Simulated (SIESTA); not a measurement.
Runs of SIESTA 5.4.2 on ZnGeAs2. The structure is tetragonal, space group I-42d (No. 122). Conventional cell: a = 5.670 Å, b = 5.670 Å, c = 11.150 Å, α = 90.00°, β = 90.00°, γ = 90.00°. Around As (site symmetry 2) lie 2 Ge at 2.40 Å and 2 Zn at 2.49 Å. Ge (site symmetry -4) has 4 As at 2.40 Å as nearest neighbours. Around Zn (site symmetry -4) lie 4 As at 2.49 Å. 

| task | level | potentials or basis | cell | gap on the mesh (eV) | pressure (GPa) | largest force (eV/Å) |
| --- | --- | --- | --- | --- | --- | --- |
| single point | PBE | PseudoDojo 0.4 standard (PBE files), DZP (energy shift 0.003 Ry; two zetas on semicore shells) | atoms moved at random, drawn with an rms of 0.05 Å | 0.36 | 4.8 | 1.48 |
| single point | PBE | PseudoDojo 0.4 standard (PBE files), DZP (energy shift 0.003 Ry; two zetas on semicore shells) | as given | 0.41 | 4.6 | (b) |
| band structure | PBEsol | PseudoDojo 0.4 standard (PBEsol files), DZP (energy shift 0.003 Ry; two zetas on semicore shells) | as given | 0.35 | (a) | 1.03 |
| band structure | LDA | PseudoDojo 0.4 standard (LDA files), DZP (energy shift 0.003 Ry; two zetas on semicore shells) | as given | (c) | -0.9 | 1.05 |

Alike in all rows: no spin polarisation; k mesh 7 × 7 × 7; smearing fermi-dirac 0.05 eV; grid cutoff 800 Ry; energy shift 0.003 Ry.

Problem. Estimate the missing entries.

Solution. (a) 1.3; (b) 1.04; (c) 0.20.

Caveats: short orbitals over semicore shells can move pressures by several GPa; the valence orbitals were made in a potential fitted to the semicore shell under them, which widens gaps by tenths of an eV or more; the basis of atomic orbitals isn't converged, which shifts pressures, moduli and gaps; forces of over 1 eV/Å show positions far from the minimum, so gaps and moduli don't describe the material at rest (some runs); an odd mesh through Γ misses points on the zone boundary, where band edges often lie (some runs).

A k mesh can miss the band edges, and the runs leave out spin-orbit coupling on As, Ge.

Wall-clock times with 8 atoms in the input: LDA band structure, 2.6 min on one thread of Intel Xeon 6975P-C (Granite Rapids); PBEsol band structure, 2.8 min on one thread of Intel Xeon 6975P-C (Granite Rapids); PBE single point (2 runs), 4.3 to 4.5 min each on one thread of Arm Neoverse V1. Launch command of the longest: `siesta < ZnGeAs2.fdf > ZnGeAs2.out 2>&1`. The times give a sense of scale, and aren't a controlled comparison. The hosts were shared, so the times are rough.
